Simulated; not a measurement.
Crystal: NbRh.

```
CELL_PARAMETERS angstrom
4.51000 0.00000 0.00000
0.00000 2.81300 0.00000
0.00000 0.00000 4.80800
ATOMIC_POSITIONS crystal
Rh 0.75000 0.50000 0.32800
Rh 0.25000 0.50000 0.67200
Nb 0.75000 0.00000 0.81800
Nb 0.25000 0.00000 0.18200
```

Base run:

```yaml
Program: an electronic-structure code
Functional: r2SCAN
Potentials_or_basis: built-in PAW
Cutoff: 500 eV
Density_cutoff: 2000 eV
k_mesh: 5 × 7 × 5
Occupations: fermi-dirac, width 0.05 eV
Spin: no spin polarisation
Hubbard_terms: Nb d U = 5 eV, Rh d U = 5 eV
```

Its results: band gap on the k mesh none (metal or under the smearing width); pressure 12.9 GPa; largest force 1.033 eV/Å.

Question: The run is repeated on the same cell with these changes: hubbard terms from Nb d U = 5 eV, Rh d U = 5 eV to Nb d U = 6 eV, Rh d U = 6 eV. What comes out?

Answer: Band gap on the k mesh none (metal or under the smearing width); pressure 17.3 GPa; largest force 0.853 eV/Å.

Caveats: U without spin polarisation on a metal has little footing; the PAW data sets come from PBE, with cores solved anew for the run's functional, which leaves a small shift of forces and pressure; the U is typed as a test and isn't derived for this compound; forces of over 1 eV/Å show positions far from the minimum, so gaps and moduli don't describe the material at rest (some runs).

Not every run made on this cell is shown here.

Of two timed runs behind this (r2SCAN+U single point; inputs of 4 atoms), the shorter needed 9.2 s of wall time and the longer 11 s, on 2 threads of Arm Neoverse V2. Launch command: `dft run input.yaml --threads 2 --pin off --max-ram 5632MiB --backend cpu --events-out ev --progress --plain --runs-dir out`. The hosts were shared with other jobs. The program was a development build.
